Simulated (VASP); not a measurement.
# CdO2 (P-3m1) in VASP: further runs, part 2 of 2

VASP 6.6.1. The steps go on from the part before.

## 8. Equation of state, PBE, 15.05 Å³/atom (volume scaled by 1.04)

Contents of INCAR:

```
SYSTEM = CdO2
  PREC = Accurate
  ENCUT = 520
  EDIFF = 1E-7
  ISMEAR = -1
  SIGMA = 0.05
  LREAL = .FALSE.
  LASPH = .TRUE.
  NELM = 80
  ALGO = Normal
  ISIF = 2
  LWAVE = .FALSE.
  LCHARG = .FALSE.
  GGA = PE
  NBANDS = 19
```

Contents of KPOINTS:

```
regular mesh
0
G
  9 9 7
  0 0 0
```

Contents of POSCAR:

```
CdO2
1.0
    3.5219746850      0.0000000000      0.0000000000
   -1.7609873425      3.0501195486      0.0000000000
    0.0000000000      0.0000000000      4.2026622072
Cd O
1 2
Direct
    0.0000000000      0.0000000000      0.0000000000
    0.3333333333      0.6666666667      0.2442190000
    0.6666666667      0.3333333333      0.7557810000
```

The run is started by

```sh
$ cat potpaw_PBE.64/Cd/POTCAR potpaw_PBE.64/O/POTCAR > POTCAR
$ mpirun -np 1 vasp_std > vasp.out
```

Wall time 32 s (1 thread of AMD EPYC 9R45 (Zen 5), shared host); peak memory 0.17 GiB.

The run converged. Its results:

* Free energy: -10.3250 eV
* Pressure: -6.8 GPa
* Largest force: 0.179 eV/Å
* Band gap on the k mesh: none (metal or under the smearing width)

## 9. Equation of state, PBE, 15.34 Å³/atom (volume scaled by 1.06)

Contents of INCAR:

```
SYSTEM = CdO2
PREC = Accurate ; ENCUT = 520
EDIFF = 1E-7 ; ISMEAR = -1
SIGMA = 0.05 ; LREAL = .FALSE.
LASPH = .TRUE. ; NELM = 100
ALGO = Normal ; ISIF = 2
LWAVE = .FALSE. ; LCHARG = .FALSE.
GGA = PE ; NBANDS = 19
```

Contents of KPOINTS:

```
Automatic mesh
0
G
  9 9 7
  0 0 0
```

Contents of POSCAR:

```
CdO2
1.0
    3.5444082496      0.0000000000      0.0000000000
   -1.7722041248      3.0695475854      0.0000000000
    0.0000000000      0.0000000000      4.2294314780
Cd O
1 2
Direct
    0.0000000000      0.0000000000      0.0000000000
    0.3333333333      0.6666666667      0.2442190000
    0.6666666667      0.3333333333      0.7557810000
```

Potentials or basis: VASP PAW PBE potentials, release 64 (Cd, O).

The run is started by

```sh
$ cat potpaw_PBE.64/Cd/POTCAR potpaw_PBE.64/O/POTCAR > POTCAR
$ mpirun -np 1 vasp_std > vasp.out
```

It took 32 s on 1 thread of AMD EPYC 9R45 (Zen 5), shared host; peak memory 0.17 GiB.

It converged, with:

| Quantity | Value |
| --- | --- |
| Free energy | -10.2860 eV |
| Pressure | -7.9 GPa |
| Largest force | 0.268 eV/Å |
| Band gap on the k mesh | none (metal or under the smearing width) |

## 10. Equation of state, PBE

Potentials or basis: VASP PAW PBE potentials, release 64 (Cd, O).

No new run: the results of the series are fitted here.

Results:

```yaml
Equilibrium_volume: 13.82 Å³/atom
Bulk_modulus_at_fixed_shape_and_positions: 97 GPa
Pressure_derivative_of_the_bulk_modulus: 5.1
```

Energy against volume, from the lowest point:
```csv
volume (Å³/atom),energy (meV/atom)
13.602,0.92
13.891,0.00
14.181,2.63
14.470,8.36
14.760,16.83
15.049,27.70
15.338,40.69
```

Caveat: the cell was scaled at fixed shape and fractional positions, which overstates the stiffness of a crystal with free parameters, most of all of layers and chains.

## 11. Single point, PBEsol

Contents of INCAR:

```
SYSTEM = CdO2
PREC = Accurate ; ENCUT = 520
EDIFF = 1E-7 ; ISMEAR = -1
SIGMA = 0.05 ; LREAL = .FALSE.
LASPH = .TRUE. ; NELM = 80
ALGO = Normal ; ISIF = 2
LWAVE = .FALSE. ; LCHARG = .FALSE.
GGA = PS ; NBANDS = 19
```

Contents of KPOINTS:

```
regular mesh
0
G
  9 9 7
  0 0 0
```

Contents of POSCAR:

```
CdO2
1.0
    3.4762295762      0.0000000000      0.0000000000
   -1.7381147881      3.0105031223      0.0000000000
    0.0000000000      0.0000000000      4.1480760000
Cd O
1 2
Direct
    0.0000000000      0.0000000000      0.0000000000
    0.3333333333      0.6666666667      0.2442190000
    0.6666666667      0.3333333333      0.7557810000
```

The run is started by

```sh
$ cat potpaw_PBE.64/Cd/POTCAR potpaw_PBE.64/O/POTCAR > POTCAR
$ mpirun -np 1 vasp_std > vasp.out
```

Wall time 53 s (1 thread of Intel Xeon Platinum 8488C (Sapphire Rapids), shared host); peak memory 0.19 GiB.

Results (log left out):

```yaml
Free_energy: -11.2828 eV
Pressure: -9.3 GPa
Largest_force: 0.202 eV/Å
Band_gap_on_the_k_mesh: none (metal or under the smearing width)
```

Forces on the atoms (eV/Å):
```
Cd   0.000  0.000  0.000
O    0.000  0.000 -0.202
O    0.000  0.000  0.202
```

Stress tensor (GPa, compression positive):
```
-9.62  0.00  0.00
 0.00 -9.62  0.00
 0.00  0.00 -8.60
```

Levels at points of the mesh, in eV from the Fermi level:
```tsv
k point	band 10	band 11	band 12	band 13	band 14	band 15
(0.00, 0.00, 0.00)	-0.93	-0.07	-0.07	0.05	3.20	8.38
```

Caveat: the PAW data sets were made with another functional, which shifts forces and pressure a little.

## 12. Equation of state, PBEsol, 13.60 Å³/atom (volume scaled by 0.94)

INCAR is that of step 11.

KPOINTS is that of step 11.

Contents of POSCAR:

```
CdO2
1.0
    3.4052662036      0.0000000000      0.0000000000
   -1.7026331018      2.9490470388      0.0000000000
    0.0000000000      0.0000000000      4.0633976275
Cd O
1 2
Direct
    0.0000000000      0.0000000000      0.0000000000
    0.3333333333      0.6666666667      0.2442190000
    0.6666666667      0.3333333333      0.7557810000
```

Potentials or basis: VASP PAW PBE potentials, release 64 (Cd, O).

The run is started by

```sh
$ cat potpaw_PBE.64/Cd/POTCAR potpaw_PBE.64/O/POTCAR > POTCAR
$ mpirun -np 1 vasp_std > vasp.out
```

Wall time 46 s (1 thread of Intel Xeon Platinum 8488C (Sapphire Rapids), shared host); peak memory 0.18 GiB.

It converged, with:

| Property | Result |
| --- | --- |
| Free energy | -11.3936 eV |
| Pressure | -4.4 GPa |
| Largest force | 0.155 eV/Å |
| Band gap on the k mesh | none (metal or under the smearing width) |

Caveat: the PAW data sets were made with another functional, which shifts forces and pressure a little.

## 13. Equation of state, PBEsol, 13.89 Å³/atom (volume scaled by 0.96)

INCAR is that of step 12.

KPOINTS is that of step 12.

Contents of POSCAR:

```
CdO2
1.0
    3.4292477416      0.0000000000      0.0000000000
   -1.7146238708      2.9698156600      0.0000000000
    0.0000000000      0.0000000000      4.0920140466
Cd O
1 2
Direct
    0.0000000000      0.0000000000      0.0000000000
    0.3333333333      0.6666666667      0.2442190000
    0.6666666667      0.3333333333      0.7557810000
```

The run is started by

```sh
$ cat potpaw_PBE.64/Cd/POTCAR potpaw_PBE.64/O/POTCAR > POTCAR
$ mpirun -np 1 vasp_std > vasp.out
```

It took 45 s on 1 thread of Intel Xeon Platinum 8488C (Sapphire Rapids), shared host; peak memory 0.19 GiB.

The run converged. Its results:

| Quantity | Value |
| --- | --- |
| Free energy | -11.3658 eV |
| Pressure | -6.2 GPa |
| Largest force | 0.026 eV/Å |
| Band gap on the k mesh | none (metal or under the smearing width) |

Caveat: the PAW data sets were made with another functional, which shifts forces and pressure a little.

## 14. Equation of state, PBEsol, 14.18 Å³/atom (volume scaled by 0.98)

INCAR is that of step 13.

KPOINTS is that of step 13.

Contents of POSCAR:

```
CdO2
1.0
    3.4528984734      0.0000000000      0.0000000000
   -1.7264492367      2.9902977946      0.0000000000
    0.0000000000      0.0000000000      4.1202357249
Cd O
1 2
Direct
    0.0000000000      0.0000000000      0.0000000000
    0.3333333333      0.6666666667      0.2442190000
    0.6666666667      0.3333333333      0.7557810000
```

The run is started by

```sh
$ cat potpaw_PBE.64/Cd/POTCAR potpaw_PBE.64/O/POTCAR > POTCAR
$ mpirun -np 1 vasp_std > vasp.out
```

It took 47 s on 1 thread of Intel Xeon Platinum 8488C (Sapphire Rapids), shared host; peak memory 0.19 GiB.

The run converged. Its results:

```yaml
Free_energy: -11.3284 eV
Pressure: -7.9 GPa
Largest_force: 0.092 eV/Å
Band_gap_on_the_k_mesh: none (metal or under the smearing width)
```

Caveat: the PAW data sets were made with another functional, which shifts forces and pressure a little.

## 15. Equation of state, PBEsol, 14.76 Å³/atom (volume scaled by 1.02)

INCAR is that of step 14.

KPOINTS is that of step 14.

Contents of POSCAR:

```
CdO2
1.0
    3.4992516350      0.0000000000      0.0000000000
   -1.7496258175      3.0304408101      0.0000000000
    0.0000000000      0.0000000000      4.1755475026
Cd O
1 2
Direct
    0.0000000000      0.0000000000      0.0000000000
    0.3333333333      0.6666666667      0.2442190000
    0.6666666667      0.3333333333      0.7557810000
```

Potentials or basis: VASP PAW PBE potentials, release 64 (Cd, O).

The run is started by

```sh
$ cat potpaw_PBE.64/Cd/POTCAR potpaw_PBE.64/O/POTCAR > POTCAR
$ mpirun -np 1 vasp_std > vasp.out
```

Run time: 48 s. Hardware: 1 thread of Intel Xeon Platinum 8488C (Sapphire Rapids), shared host; peak memory 0.19 GiB.

It converged, with:

```yaml
Free_energy: -11.2300 eV
Pressure: -10.5 GPa
Largest_force: 0.303 eV/Å
Band_gap_on_the_k_mesh: none (metal or under the smearing width)
```

Caveat: the PAW data sets were made with another functional, which shifts forces and pressure a little.

## 16. Equation of state, PBEsol, 15.05 Å³/atom (volume scaled by 1.04)

INCAR is that of step 15.

KPOINTS is that of step 15.

Contents of POSCAR:

```
CdO2
1.0
    3.5219746850      0.0000000000      0.0000000000
   -1.7609873425      3.0501195486      0.0000000000
    0.0000000000      0.0000000000      4.2026622072
Cd O
1 2
Direct
    0.0000000000      0.0000000000      0.0000000000
    0.3333333333      0.6666666667      0.2442190000
    0.6666666667      0.3333333333      0.7557810000
```

The run is started by

```sh
$ cat potpaw_PBE.64/Cd/POTCAR potpaw_PBE.64/O/POTCAR > POTCAR
$ mpirun -np 1 vasp_std > vasp.out
```

Wall time 52 s (1 thread of Intel Xeon Platinum 8488C (Sapphire Rapids), shared host); peak memory 0.2 GiB.

Results (log left out):

| Property | Result |
| --- | --- |
| Free energy | -11.1710 eV |
| Pressure | -11.6 GPa |
| Largest force | 0.396 eV/Å |
| Band gap on the k mesh | none (metal or under the smearing width) |

Caveat: the PAW data sets were made with another functional, which shifts forces and pressure a little.

## 17. Equation of state, PBEsol, 15.34 Å³/atom (volume scaled by 1.06)

INCAR is that of step 16.

KPOINTS is that of step 16.

Contents of POSCAR:

```
CdO2
1.0
    3.5444082496      0.0000000000      0.0000000000
   -1.7722041248      3.0695475854      0.0000000000
    0.0000000000      0.0000000000      4.2294314780
Cd O
1 2
Direct
    0.0000000000      0.0000000000      0.0000000000
    0.3333333333      0.6666666667      0.2442190000
    0.6666666667      0.3333333333      0.7557810000
```

The run is started by

```sh
$ cat potpaw_PBE.64/Cd/POTCAR potpaw_PBE.64/O/POTCAR > POTCAR
$ mpirun -np 1 vasp_std > vasp.out
```

Run time: 45 s. Hardware: 1 thread of Intel Xeon Platinum 8488C (Sapphire Rapids), shared host; peak memory 0.2 GiB.

The run converged. Its results:

- Free energy: -11.1066 eV
- Pressure: -12.5 GPa
- Largest force: 0.482 eV/Å
- Band gap on the k mesh: none (metal or under the smearing width)

Caveat: the PAW data sets were made with another functional, which shifts forces and pressure a little.

## 18. Single point, PBEsol (atoms moved at random, drawn with an rms of 0.05 Å)

INCAR is that of step 17.

KPOINTS is that of step 17.

Contents of POSCAR:

```
CdO2
1.0
    3.4762295762      0.0000000000      0.0000000000
   -1.7381147881      3.0105031223      0.0000000000
    0.0000000000      0.0000000000      4.1480760000
Cd O
1 2
Direct
   -0.0055000000      0.0047190000     -0.0075420000
    0.3413590000      0.6652910000      0.2429060000
    0.6802470000      0.3416310000      0.7421090000
```

Potentials or basis: VASP PAW PBE potentials, release 64 (Cd, O).

The run is started by

```sh
$ cat potpaw_PBE.64/Cd/POTCAR potpaw_PBE.64/O/POTCAR > POTCAR
$ mpirun -np 1 vasp_std > vasp.out
```

Wall time 2.9 min (1 thread of Intel Xeon Platinum 8488C (Sapphire Rapids), shared host); peak memory 0.33 GiB.

Results (log left out):

| Property | Result |
| --- | --- |
| Free energy | -11.2545 eV |
| Pressure | -10.1 GPa |
| Largest force | 0.519 eV/Å |
| Band gap on the k mesh | none (metal or under the smearing width) |

Forces in eV/Å, atoms in the order of the input:
```
Cd   0.517 -0.037  0.002
O   -0.256  0.006 -0.284
O   -0.262  0.031  0.282
```

Stress tensor (GPa, compression positive):
```
-10.11   0.01   0.03
  0.01 -10.37   0.01
  0.03   0.01  -9.69
```

Levels at points of the mesh, in eV from the Fermi level:
```tsv
k point	band 10	band 11	band 12	band 13	band 14	band 15
(0.00, 0.00, 0.00)	-0.83	-0.14	-0.07	0.10	3.14	8.38
```

Caveat: the PAW data sets were made with another functional, which shifts forces and pressure a little.

## 19. Equation of state, PBEsol

No new run: the results of the series are fitted here.

Results:

```yaml
Equilibrium_volume: "13.07 Å³/atom (rough: see the caveat)"
Bulk_modulus_at_fixed_shape_and_positions: 117 GPa (rough)
```

Energy against volume, from the lowest point:
| volume (Å³/atom) | energy (meV/atom) |
| --- | --- |
| 13.602 | 0.00 |
| 13.891 | 9.28 |
| 14.181 | 21.74 |
| 14.470 | 36.94 |
| 14.760 | 54.54 |
| 15.049 | 74.20 |
| 15.338 | 95.67 |

Caveat: the minimum lies near or beyond the end of the volumes run; the cell was scaled at fixed shape and fractional positions, which overstates the stiffness of a crystal with free parameters, most of all of layers and chains; the PAW data sets were made with another functional, which shifts forces and pressure a little.

## 20. The runs side by side

| task | level | cell | ladder | gap on the mesh (eV) | pressure (GPa) | largest force (eV/Å) |
| --- | --- | --- | --- | --- | --- | --- |
| single point | PBE | as given | - | none | -4.1 | 0.02 |
| single point | PBE | atoms moved at random, drawn with an rms of 0.05 Å | - | none | -4.9 | 0.55 |
| equation of state | PBE | as given | - | - | - | - |
| single point | PBEsol | as given | free | none | -9.3 | 0.20 |
| single point | PBEsol | atoms moved at random, drawn with an rms of 0.05 Å | free | none | -10.1 | 0.52 |
| equation of state | PBEsol | as given | free | - | - | - |

Alike in all rows: potentials or basis VASP PAW PBE potentials, release 64 (Cd, O); no spin polarisation; k mesh 9 × 9 × 7; cutoff (eV) 520; smearing fermi-dirac 0.05 eV.

Caveats: the PAW data sets were made with another functional, which shifts forces and pressure a little (some runs); the cell was scaled at fixed shape and fractional positions, which overstates the stiffness of a crystal with free parameters, most of all of layers and chains (some runs); the minimum lies near or beyond the end of the volumes run (some runs).

Absolute energies hang on the potentials; compare differences alone.
